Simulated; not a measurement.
CsBr (Pm-3m), two-dimensional strain map

Computed with DFT PBE, scalar-relativistic, plane waves, PAW. Settings: plane waves to 420 eV, k-mesh 6×6×6 (Γ-centred), Gaussian smearing 0.05 eV. Spin–orbit coupling is left out, which matters for the heavy elements here. No spin polarisation. Energies are free energies at this smearing, counted from the undisturbed cell; pressure is positive in compression.

The undisturbed cell (as given, not relaxed at this level; it stands at 1.1 GPa):

```
Cs Br
1.0
     4.28600    0.00000    0.00000
     0.00000    4.28600    0.00000
     0.00000    0.00000    4.28600
Cs Br
1 1
Direct
  0.00000 0.00000 0.00000
  0.50000 0.50000 0.50000
```

The cell is strained by p along both x and y and by q along z, fractional coordinates fixed. Points are written (p, q).

Energy above the undisturbed cell in meV/atom (a dash: not computed):

```
 p \ q  -0.030  -0.015  0.000  0.015  0.030
-0.030    41.9    32.6   25.3   20.1   16.8
-0.015    24.0    16.0   10.1    6.1    3.9
 0.000    11.5     4.8    0.0   -3.0   -4.3
 0.015     4.1    -1.7   -5.6   -7.7   -8.3
 0.030     1.1    -3.8   -7.0   -8.5   -8.5
```

Pressure in GPa:

```
 p \ q  -0.030  -0.015  0.000  0.015  0.030
-0.030     3.0     2.6    2.3    1.9    1.6
-0.015     2.3     1.9    1.6    1.3    1.1
 0.000     1.6     1.3    1.1    0.8    0.6
 0.015     1.1     0.8    0.6    0.4    0.2
 0.030     0.6     0.4    0.2    0.0   -0.2
```

Gap on the k-mesh in eV:

| p \ q | -0.030 | -0.015 | 0.000 | 0.015 | 0.030 |
| --- | --- | --- | --- | --- | --- |
| -0.030 | 4.78 | 4.75 | 4.67 | 4.57 | 4.47 |
| -0.015 | 4.71 | 4.70 | 4.62 | 4.53 | 4.44 |
| 0.000 | 4.55 | 4.54 | 4.53 | 4.45 | 4.36 |
| 0.015 | 4.38 | 4.38 | 4.37 | 4.36 | 4.28 |
| 0.030 | 4.22 | 4.22 | 4.22 | 4.21 | 4.19 |

Time and hardware: 25 of the runs behind this (PBE single point; inputs of 2 atoms) took 1.5 to 3.5 s of wall time each (median 2.6 s), on one thread of Arm Neoverse V1. Launch command: `dft run input.yaml --threads 1 --pin off --max-ram 2560MiB --backend cpu --events-out ev --progress --plain --runs-dir out`. The hosts were shared with other jobs. The program was a development build.
